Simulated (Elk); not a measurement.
## BeTe under changes of volume

One of the cells (21.679 Å³/atom); the others are scaled copies at fixed shape and fractional positions:

```
CELL_PARAMETERS angstrom
0.00000 2.78834 2.78834
2.78834 0.00000 2.78834
2.78834 2.78834 0.00000
ATOMIC_POSITIONS crystal
Te 0.75000 0.75000 0.75000
Be 0.00000 0.00000 0.00000
```

```yaml
Program: Elk 11.2.3 (patched build)
Functional: PBE
Potentials_or_basis: APW+lo converged
rgkmax: 10
k_mesh: 8 × 8 × 8
Occupations: fermi-dirac, width 0.05 eV
Spin: no spin polarisation
```

| volume (Å³/atom) | energy over the lowest point (meV/atom) | gap on the mesh (eV) |
| --- | --- | --- |
| 19.979 | ? | ? |
| 20.404 | 49.57 | 1.75 |
| 20.829 | 31.86 | 1.81 |
| 21.679 | 8.85 | 1.91 |
| 22.104 | 2.82 | 1.96 |
| 22.529 | 0.00 | 2.01 |

Problem. What does the run at 19.979 Å³/atom give?

Solution. Energy over the lowest point 71.97 meV/atom; gap on the mesh 1.69 eV.

Worked out: A Birch-Murnaghan fit of order 3 (a polynomial in V^(-2/3)) to the other rows has its minimum at 22.72 Å³/atom, just outside them, with B0 = V·E''(V) = 57 GPa and B' = 4.0. It gives 71.98 meV/atom at 19.979 Å³/atom, against the run's 71.97. A straight line through the other rows of the gap, of slope 2.6 eV per unit of ln V, extrapolates to 1.70 eV, against the run's 1.69.

Energies are extrapolated to zero smearing.

Caveats: spin-orbit coupling is left out, which moves the levels of the heavy elements; some core charge leaks from the spheres.

A mesh can miss the band edges.

Cost: 6 timed runs behind this (PBE equation of state; inputs of 2 atoms) took 67 to 82 s of wall time each (median 74 s), on 4 threads of Arm Neoverse V2. Launch command: `OMP_NUM_THREADS=4 elk`. The hosts were shared with other jobs, which can slow a run.
